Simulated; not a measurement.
The system is VO2.

```
V O
1.0
     4.47875    0.00000    0.00000
     0.00000    4.52951    0.00000
     0.00000    0.00000    3.03751
V O
2 4
Direct
  0.50000 0.50000 0.00000
  0.00000 0.00000 0.50000
  0.79027 0.19167 0.00000
  0.20973 0.80833 0.00000
  0.70973 0.69167 0.50000
  0.29027 0.30833 0.50000
```

The cell is a database's computed one.

```yaml
Program: an electronic-structure code
Task: relaxation of cell and atoms
Functional: RPBE
Potentials_or_basis: built-in PAW
Cutoff: "420 eV (not typed: the program's choice for these potentials)"
k_mesh: 6 × 6 × 9
Occupations: fermi-dirac, width 0.05 eV
Spin: collinear spin, ferromagnetic start
Starting_moments: "[2.0, 2.0, 0.0, 0.0, 0.0, 0.0] μB"
```

At the start: volume 10.27 Å³/atom.

Problem. Where does the relaxation end?

Solution. It ends after 9 steps and the volume is 10.19 Å³/atom (-0.8 %); space group P4_2/mnm (No. 136, to 0.05 Å); moment 2.00 μB per cell.

The path:
```tsv
step	energy change (eV)	largest force (eV/Å)	volume (Å³)
1	0.0000	0.2534	61.62
2	-0.1586	0.5316	61.31
3	-0.2194	0.1060	60.03
4	-0.2283	0.0233	61.47
5	-0.2325	0.0091	61.04
6	-0.2324	0.0003	61.07
7	-0.2378	0.0004	61.07
8	-0.2379	0.0008	61.12
9	-0.2382	0.0008	61.12
```

Final structure:
```xyz
6
Lattice="4.6228 0.0000 0.0000 0.0000 4.6240 0.0000 0.0000 0.0000 2.8594" Properties=species:S:1:pos:R:3 pbc="T T T"
V     2.3114    2.3120    0.0000
V     0.0000    0.0000    1.4297
O     3.7025    0.9199    0.0000
O     0.9203    3.7041    0.0000
O     3.2317    3.2319    1.4297
O     1.3911    1.3921    1.4297
```

Caveat: the plane-wave basis is chosen anew once the cell has moved, so the energies of steps on either side of that aren't comparable; the pressure holds a Pulay correction of +0.7 GPa for the finite cutoff; the PAW data sets come from PBE, with cores solved anew for the run's functional, which leaves a small shift of forces and pressure.

The RPBE cell relaxation behind this (6 atoms in its input) needed 44 s on 2 threads of Intel Xeon 6975P-C (Granite Rapids), with a peak memory of 0.55 GiB. Launch command: `dft run input.yaml --threads 2 --pin off --max-ram 5632MiB --backend cpu --events-out ev --progress --plain --runs-dir out`. The host was shared with other jobs. The program was a development build.
